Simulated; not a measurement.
# TiSi17N24: the cost of one run

Program: an electronic-structure code. Level of theory: DFT, PBE, plane-wave PAW, default files, scalar-relativistic. These are calculated values, not measurements.

## 1. Starting point

Symmetry: Pm, No. 6, monoclinic system. The conventional cell has a = 7.604 Å, b = 8.719 Å, c = 7.604 Å, α = 90.00°, β = 120.00°, γ = 90.00°. Ti (site symmetry m) is surrounded by 4 N at 1.73 to 1.74 Å. Around Si (site symmetry 1) lie 4 N at 1.73 to 1.74 Å. Si (site symmetry m) is surrounded by 4 N at 1.73 to 1.74 Å. Only part of the 28 independent sites is listed.

Coordinates:

```
Ti Si N
1.0
     7.60440    0.00000    0.00000
    -3.80220    6.58560    0.00000
     0.00000    0.00000    8.71890
Ti Si N
1 17 24
Direct
  0.76848 0.17456 0.08333
  0.76848 0.17456 0.41667
  0.76848 0.17456 0.75000
  0.59392 0.76848 0.25000
  0.59392 0.76848 0.58333
  0.59392 0.76848 0.91667
  0.82544 0.59392 0.08333
  0.82544 0.59392 0.41667
  0.82544 0.59392 0.75000
  0.23152 0.82544 0.25000
  0.23152 0.82544 0.58333
  0.23152 0.82544 0.91667
  0.40608 0.23152 0.08333
  0.40608 0.23152 0.41667
  0.40608 0.23152 0.75000
  0.17456 0.40608 0.25000
  0.17456 0.40608 0.58333
  0.17456 0.40608 0.91667
  0.03050 0.33024 0.08333
  0.03050 0.33024 0.41667
  0.03050 0.33024 0.75000
  0.70026 0.03050 0.25000
  0.70026 0.03050 0.58333
  0.70026 0.03050 0.91667
  0.66976 0.70026 0.08333
  0.66976 0.70026 0.41667
  0.66976 0.70026 0.75000
  0.96950 0.66976 0.25000
  0.96950 0.66976 0.58333
  0.96950 0.66976 0.91667
  0.29974 0.96950 0.08333
  0.29974 0.96950 0.41667
  0.29974 0.96950 0.75000
  0.33024 0.29974 0.25000
  0.33024 0.29974 0.58333
  0.33024 0.29974 0.91667
  0.66667 0.33333 0.08333
  0.66667 0.33333 0.41667
  0.66667 0.33333 0.75000
  0.33333 0.66667 0.25000
  0.33333 0.66667 0.58333
  0.33333 0.66667 0.91667
```

Atom 1 of the input is the impurity.

## 2. First run, atoms as given

File input.yaml:

```yaml
crystal:
  lattice:
    - [7.6044, 0.0, 0.0]
    - [-3.8022, 6.5856035805, 0.0]
    - [0.0, 0.0, 8.7189]
  atoms:
    - { symbol: Ti, position: [0.768477, 0.174557, 0.0833333333] }
    - { symbol: Si, position: [0.768477, 0.174557, 0.4166666667] }
    - { symbol: Si, position: [0.768477, 0.174557, 0.75] }
    - { symbol: Si, position: [0.59392, 0.768477, 0.25] }
    - { symbol: Si, position: [0.59392, 0.768477, 0.5833333333] }
    - { symbol: Si, position: [0.59392, 0.768477, 0.9166666667] }
    - { symbol: Si, position: [0.825443, 0.59392, 0.0833333333] }
    - { symbol: Si, position: [0.825443, 0.59392, 0.4166666667] }
    - { symbol: Si, position: [0.825443, 0.59392, 0.75] }
    - { symbol: Si, position: [0.231523, 0.825443, 0.25] }
    - { symbol: Si, position: [0.231523, 0.825443, 0.5833333333] }
    - { symbol: Si, position: [0.231523, 0.825443, 0.9166666667] }
    - { symbol: Si, position: [0.40608, 0.231523, 0.0833333333] }
    - { symbol: Si, position: [0.40608, 0.231523, 0.4166666667] }
    - { symbol: Si, position: [0.40608, 0.231523, 0.75] }
    - { symbol: Si, position: [0.174557, 0.40608, 0.25] }
    - { symbol: Si, position: [0.174557, 0.40608, 0.5833333333] }
    - { symbol: Si, position: [0.174557, 0.40608, 0.9166666667] }
    - { symbol: "N", position: [0.0305, 0.33024, 0.0833333333] }
    - { symbol: "N", position: [0.0305, 0.33024, 0.4166666667] }
    - { symbol: "N", position: [0.0305, 0.33024, 0.75] }
    - { symbol: "N", position: [0.70026, 0.0305, 0.25] }
    - { symbol: "N", position: [0.70026, 0.0305, 0.5833333333] }
    - { symbol: "N", position: [0.70026, 0.0305, 0.9166666667] }
    - { symbol: "N", position: [0.66976, 0.70026, 0.0833333333] }
    - { symbol: "N", position: [0.66976, 0.70026, 0.4166666667] }
    - { symbol: "N", position: [0.66976, 0.70026, 0.75] }
    - { symbol: "N", position: [0.9695, 0.66976, 0.25] }
    - { symbol: "N", position: [0.9695, 0.66976, 0.5833333333] }
    - { symbol: "N", position: [0.9695, 0.66976, 0.9166666667] }
    - { symbol: "N", position: [0.29974, 0.9695, 0.0833333333] }
    - { symbol: "N", position: [0.29974, 0.9695, 0.4166666667] }
    - { symbol: "N", position: [0.29974, 0.9695, 0.75] }
    - { symbol: "N", position: [0.33024, 0.29974, 0.25] }
    - { symbol: "N", position: [0.33024, 0.29974, 0.5833333333] }
    - { symbol: "N", position: [0.33024, 0.29974, 0.9166666667] }
    - { symbol: "N", position: [0.6666666667, 0.3333333333, 0.0833333333] }
    - { symbol: "N", position: [0.6666666667, 0.3333333333, 0.4166666667] }
    - { symbol: "N", position: [0.6666666667, 0.3333333333, 0.75] }
    - { symbol: "N", position: [0.3333333333, 0.6666666667, 0.25] }
    - { symbol: "N", position: [0.3333333333, 0.6666666667, 0.5833333333] }
    - { symbol: "N", position: [0.3333333333, 0.6666666667, 0.9166666667] }
kpoints:
  mp_grid: { grid: [3, 3, 2] }
scf:
  occupations: { method: fermi_dirac, width: 0.01 }
hamiltonian:
  xc: pbe
  pseudopotentials: { kind: paw }
output:
  forces: true
  stress: true
  populations: true
  efg:
    quadrupole_moments_barn: { Ti: 0.247, "N": 0.02044 }
    contact_densities: true
```

The run is started by

```
$ dft run input.yaml --threads 1 --pin off --max-ram 3072MiB --backend cpu --events-out ev --progress --plain --runs-dir out
```

**Question.** How long does this run take on 1 thread of Arm Neoverse N1, shared host, and how much memory does it need?

About 3.5 min, with a peak of 1 GiB.
